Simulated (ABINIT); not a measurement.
# Cu3Sn (Fm-3m) in ABINIT: band structure with PBEsol

Aim: the band structure of Cu3Sn with PBEsol.

All numbers are computed with ABINIT 10.8.3 (patched build); they aren't measurements. Logs are shortened: lines on timing, memory, paths and dates and some standing lists are left out, and cuts for length are marked. The log counts tension as positive stress, the text compression.

## Step 1: Starting point

Symmetry: Fm-3m, No. 225, cubic system. Conventional cell: a = 6.166 Å, b = 6.166 Å, c = 6.166 Å, α = 90.00°, β = 90.00°, γ = 90.00°. Around Sn (site symmetry m-3m) lie 8 Cu at 2.67 Å. Around Cu (site symmetry -43m) lie 4 Sn at 2.67 Å and 4 Cu at 2.67 Å. Cu (site symmetry m-3m) has 8 Cu at 2.67 Å as nearest neighbours.

The cell comes from a database or a generator and needn't be the stable form of this composition.

## Step 2: Band structure, PBEsol

run.abi

```
ndtset 2

pp_dirpath "./"
pseudos "Sn.upf, Cu.upf"

acell 3*1.0 Angstrom
rprim
     0.0000000000     3.0830250000     3.0830250000
     3.0830250000     0.0000000000     3.0830250000
     3.0830250000     3.0830250000     0.0000000000
ntypat 2
znucl 50 29
natom 4
typat 1 2 2 2
xcart
     0.0000000000     0.0000000000     0.0000000000
     1.5415125000     1.5415125000     1.5415125000
     4.6245375000     4.6245375000     4.6245375000
     3.0830250000     3.0830250000     3.0830250000 Angstrom

ecut 46.0

ixc -116133

occopt 3
tsmear 0.00183747

nstep 100

iomode 3
prtwf 0
prteig 0
prtebands 0
enunit 1
prtden1 1
prtvha1 1
prtvclmb1 1
prtpot1 1
prtelf1 1

kptopt1 1
ngkpt1 8 8 8
nshiftk1 1
shiftk1 0.0 0.0 0.0
nband1 43
tolvrs1 1.0e-10

iscf2 -2
getden2 1
nband2 49
nbdbuf2 4
tolwfr2 1.0e-11
kptopt2 -9
ndivsm2 5
prteig2 1
kptbounds2
     0.0000000000     0.0000000000     0.0000000000
     0.5000000000     0.0000000000     0.5000000000
     0.5000000000     0.2500000000     0.7500000000
     0.3750000000     0.3750000000     0.7500000000
     0.0000000000     0.0000000000     0.0000000000
     0.5000000000     0.5000000000     0.5000000000
     0.6250000000     0.2500000000     0.6250000000
     0.5000000000     0.2500000000     0.7500000000
     0.5000000000     0.5000000000     0.5000000000
     0.3750000000     0.3750000000     0.7500000000
```

Potentials or basis: PseudoDojo NC SR PBEsol v0.4.1 standard.

Command:

```sh
> mpirun --bind-to none -np 4 abinit run.abi > log 2>&1
```

run.abo:

```text
.Version 10.8.3 of ABINIT
 DATASET    1 : space group Fm -3 m (#225); Bravais cF (face-center cubic)
================================================================================
 Values of the parameters that define the memory need for DATASET  1.
     intxc =       0    ionmov =       0      iscf =       7    lmnmax =       6
     lnmax =       6     mgfft =      54  mpssoang =       3    mqgrid =    3001
     natom =       4  nloc_mem =       1    nspden =       1   nspinor =       1
    nsppol =       1      nsym =      48    n1xccc =    2501    ntypat =       2
    occopt =       3   xclevel =       2
       mpw =        5942          nfft =      157464          nkpt =          29
================================================================================
================================================================================

 DATASET    2 : space group Fm -3 m (#225); Bravais cF (face-center cubic)
================================================================================
 Values of the parameters that define the memory need for DATASET  2.
     intxc =       0    ionmov =       0      iscf =      -2    lmnmax =       6
     lnmax =       6     mgfft =      54  mpssoang =       3    mqgrid =    3001
     natom =       4  nloc_mem =       1    nspden =       1   nspinor =       1
    nsppol =       1      nsym =      48    n1xccc =    2501    ntypat =       2
    occopt =       3   xclevel =       2
       mpw =        5942          nfft =      157464          nkpt =          87
================================================================================
================================================================================

--------------------------------------------------------------------------------
------------- Echo of variables that govern the present computation ------------
--------------------------------------------------------------------------------
 -outvars: echo values of preprocessed input variables --------
            acell      1.8897261259E+00  1.8897261259E+00  1.8897261259E+00 Bohr
              amu      1.18710000E+02  6.35460000E+01
             ecut      4.60000000E+01 Hartree
           enunit           1
           getden1          0
           getden2          1
             iscf1          7
             iscf2         -2
                       outvar_i_n : Printing only first  50 k-points.
              ixc     -116133
           jdtset        1    2
                       outvar_i_n : Printing only first  50 k-points.
           kptopt1          1
[... 1796 lines left out ...]

 Mean square residual over all n,k,spin=   50.501E-13; max=  99.953E-13
 reduced coordinates (array xred) for    4 atoms
       0.000000000000      0.000000000000      0.000000000000
       0.250000000000      0.250000000000      0.250000000000
       0.750000000000      0.750000000000      0.750000000000
       0.500000000000      0.500000000000      0.500000000000

 cartesian coordinates (angstrom) at end:
    1      0.00000000000000     0.00000000000000     0.00000000000000
    2      1.54151250000000     1.54151250000000     1.54151250000000
    3      4.62453750000000     4.62453750000000     4.62453750000000
    4      3.08302500000000     3.08302500000000     3.08302500000000
 length scales=  1.889726125908  1.889726125908  1.889726125908 bohr
              =  1.000000000000  1.000000000000  1.000000000000 angstroms
 Eigenvalues (   eV  ) for nkpt=  87  k points:
 kpt#   1, nband= 49, wtk=  1.00000, kpt=  0.0000  0.0000  0.0000 (reduced coord)
-103.41860 -103.41783 -103.00304  -60.98149  -60.98149  -60.98149  -60.97732  -60.97732
 -60.97732  -60.56209  -60.56209  -60.56209  -12.23226  -12.23226  -12.23226  -12.18416
 -12.18416   -1.89792    4.88469    4.88469    4.88469    5.21651    5.21651    5.90071
   5.90071    5.90071    6.67921    6.67921    6.67921    6.73490    6.73490    6.94802
   6.94802   10.72105   11.64158   11.64158   11.64158   12.76682   12.76682   12.76682
  13.37771   14.50844   14.50844   14.50844   19.03264   19.03264   19.29153   29.15397
  29.15425
 kpt#   2, nband= 49, wtk=  1.00000, kpt=  0.0357  0.0000  0.0357 (reduced coord)
-103.41860 -103.41784 -103.00304  -60.98150  -60.98150  -60.98142  -60.97739  -60.97731
 -60.97731  -60.56209  -60.56209  -60.56209  -12.23240  -12.23204  -12.23204  -12.18422
 -12.18403   -1.87784    4.85113    4.89056    4.89056    5.22085    5.23006    5.89380
   5.90232    5.90232    6.63728    6.66857    6.66857    6.73469    6.76666    6.94451
   6.94811   10.57718   11.45793   11.45793   11.81897   12.53241   12.92800   12.92800
  13.66803   14.31720   14.59407   14.59407   19.04319   19.13992   19.45629   28.94459
  29.07462
 kpt#   3, nband= 49, wtk=  1.00000, kpt=  0.0714  0.0000  0.0714 (reduced coord)
[... 665 lines left out ...]
 -60.97632  -60.56232  -60.56199  -60.56187  -12.23518  -12.22144  -12.21792  -12.18755
 -12.17722    0.84757    3.16556    3.65051    4.98702    5.28579    5.58428    5.79478
   5.87734    5.93646    6.05678    6.13659    6.25417    6.72952    6.77345    6.90637
   7.02511    7.02643    7.24241    8.08928   10.31490   13.72113   15.75448   16.01937
  16.72855   17.22541   19.05197   21.42954   22.44466   22.82438   24.34173   24.68436
  24.71136
 kpt#  87, nband= 49, wtk=  1.00000, kpt=  0.3750  0.3750  0.7500 (reduced coord)
-103.41825 -103.41815 -103.00306  -60.98248  -60.98181  -60.98148  -60.97743  -60.97725
 -60.97625  -60.56236  -60.56196  -60.56186  -12.23652  -12.22029  -12.21726  -12.18845
 -12.17659    0.90331    3.17014    3.66928    4.93781    5.35021    5.58632    5.78332
   5.89873    5.90442    6.09563    6.12855    6.27008    6.71097    6.76663    6.92246
   7.00666    7.03768    7.16741    7.88092   10.27242   13.19955   16.37647   16.50624
  16.71419   17.31160   19.60840   21.35573   22.39069   22.84838   24.23384   24.39947
  24.40807

== END DATASET(S) ==============================================================
================================================================================

 -outvars: echo values of variables after computation  --------
            acell      1.8897261259E+00  1.8897261259E+00  1.8897261259E+00 Bohr
           etotal1    -6.4699437312E+02
            fcart1    -1.0155136919E-30 -2.2566970931E-32  1.1509155175E-30
                      -3.0916750176E-30  4.2877244769E-31  5.1904033142E-31
                       5.1227024014E-30 -3.8363850583E-31 -2.8208713664E-30
                      -1.0155136919E-30 -2.2566970931E-32  1.1509155175E-30
            rprim      0.0000000000E+00  3.0830250000E+00  3.0830250000E+00
                       3.0830250000E+00  0.0000000000E+00  3.0830250000E+00
                       3.0830250000E+00  3.0830250000E+00  0.0000000000E+00
           strten1     2.0275087393E-04  2.0275087393E-04  2.0275087393E-04
                       0.0000000000E+00  0.0000000000E+00  0.0000000000E+00
           xangst      0.0000000000E+00  0.0000000000E+00  0.0000000000E+00
                       1.5415125000E+00  1.5415125000E+00  1.5415125000E+00
                       4.6245375000E+00  4.6245375000E+00  4.6245375000E+00
                       3.0830250000E+00  3.0830250000E+00  3.0830250000E+00
             xred      0.0000000000E+00  0.0000000000E+00  0.0000000000E+00
                       2.5000000000E-01  2.5000000000E-01  2.5000000000E-01
                       7.5000000000E-01  7.5000000000E-01  7.5000000000E-01
                       5.0000000000E-01  5.0000000000E-01  5.0000000000E-01
 Calculation completed.
```

It took 4.5 min on 4 MPI ranks of Arm Neoverse V2, shared host; peak memory 0.72 GiB.

What came out:

- Free energy: -17605.6138 eV
- Pressure: -6.0 GPa
- Band gap on the k mesh: none (metal or under the smearing width)
- Valence electrons inside the program's atomic spheres: Sn 10.54; Cu 17.33, 17.29

Levels at the corners of the path, in eV from the Fermi level:
```csv
point,band 33,band 34,band 35,band 36,band 37,band 38,band 39,band 40
Γ,-2.52,1.25,2.17,2.17,2.17,3.30,3.30,3.30
X,-2.50,-2.47,-2.43,-2.43,0.35,1.12,9.30,9.30
W,-2.53,-2.39,-2.39,-2.37,3.67,3.83,4.38,4.38
K,-2.46,-2.43,-2.30,-1.59,0.80,3.73,6.91,7.04
Γ,-2.52,1.25,2.17,2.17,2.17,3.30,3.30,3.30
L,-2.53,-2.37,1.19,1.23,1.23,2.20,2.20,3.43
U,-2.46,-2.43,-2.30,-1.59,0.80,3.73,6.91,7.04
W,-2.53,-2.39,-2.39,-2.37,3.67,3.83,4.38,4.38
L,-2.53,-2.37,1.19,1.23,1.23,2.20,2.20,3.43
K,-2.46,-2.43,-2.30,-1.59,0.80,3.73,6.91,7.04
```

Caveat: spin-orbit coupling is left out, which moves the levels of the heavy elements.
